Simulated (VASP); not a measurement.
InRh, 2 atoms in the cell. Symmetry: Pm-3m, No. 221, cubic system. The conventional cell has a = 3.196 Å, b = 3.196 Å, c = 3.196 Å, α = 90.00°, β = 90.00°, γ = 90.00°. In (site symmetry m-3m) is surrounded by 8 Rh at 2.77 Å. Rh (site symmetry m-3m) is surrounded by 8 In at 2.77 Å. 

| Property | Result |
| --- | --- |
| Program | VASP 6.6.1 |
| Task | electric field gradients |
| Functional | r2SCAN |
| Potentials or basis | VASP PAW PBE potentials, release 64 (In_d, Rh_pv) |
| Cutoff | 520 eV |
| k mesh | 13 × 13 × 13 |
| Occupations | fermi-dirac, width 0.03 eV |
| Spin | no spin polarisation |
| Dipole correction | no |
| Further INCAR settings | ALGO = Normal; EDIFF = 1e-08; NBANDS = 21 |

Potentials or basis: VASP PAW PBE potentials, release 64 (In_d, Rh_pv).

Launch:

```bash
$ cat potpaw_PBE.64/In_d/POTCAR potpaw_PBE.64/Rh_pv/POTCAR > POTCAR
$ cp INCAR.step1 INCAR
$ mpirun -np 1 vasp_std > vasp.out
$ cp INCAR.step2 INCAR
$ mpirun -np 1 vasp_std > vasp.out
```

Hardware: 1 thread of Intel(R) Xeon(R) Platinum 8488C (Sapphire Rapids), on a shared host.

Estimate the wall time of this run.

It took 92 s on 1 thread of Intel(R) Xeon(R) Platinum 8488C (Sapphire Rapids), on a shared host, peak memory 0.18 GiB. Counts: scf iterations 13, k points 84.
